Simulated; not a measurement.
Input and command of a plane-wave DFT calculation:

```yaml
crystal:
  lattice:
    - [-2.77186439, 2.77186439, 2.77186439]
    - [2.77186439, -2.77186439, 2.77186439]
    - [2.77186439, 2.77186439, -2.77186439]
  atoms:
    - { symbol: Mn, position: [0.0, 0.0, 0.0], spin: 4.0 }
    - { symbol: Ga, position: [0.0, 0.0, 0.5] }
    - { symbol: Ga, position: [0.0, 0.5, 0.0] }
    - { symbol: Ga, position: [0.5, 0.0, 0.0] }
    - { symbol: Ga, position: [0.5, 0.5, 0.5] }
basis:
  ecutwfc: 420
kpoints:
  mp_grid: { grid: [6, 6, 6] }
hamiltonian:
  xc: pbesol
scf:
  occupations: { method: gaussian, width: 0.1 }
output:
  forces: true
  stress: true
  eigenvalues: true
  populations: true
magnetization:
  spin_polarized: true
```

```bash
dft run input.yaml --threads 1 --pin off --max-ram 2560MiB --backend cpu --events-out ev --progress --plain --runs-dir out
```

Processor: Intel(R) Xeon(R) Platinum 8375C CPU @ 2.90GHz (Ice Lake), 1 thread, on a host shared with other jobs.

How long does it run, and how much memory does it take?

About 11 s on 1 thread of Intel(R) Xeon(R) Platinum 8375C CPU @ 2.90GHz (Ice Lake) (shared host), peak memory 0.46 GiB. It solves 43 bands at 16 k points (the mesh reduced by the symmetry that the task leaves, which can be less than the crystal's) with about 1601 plane waves, in 13 SCF iterations.
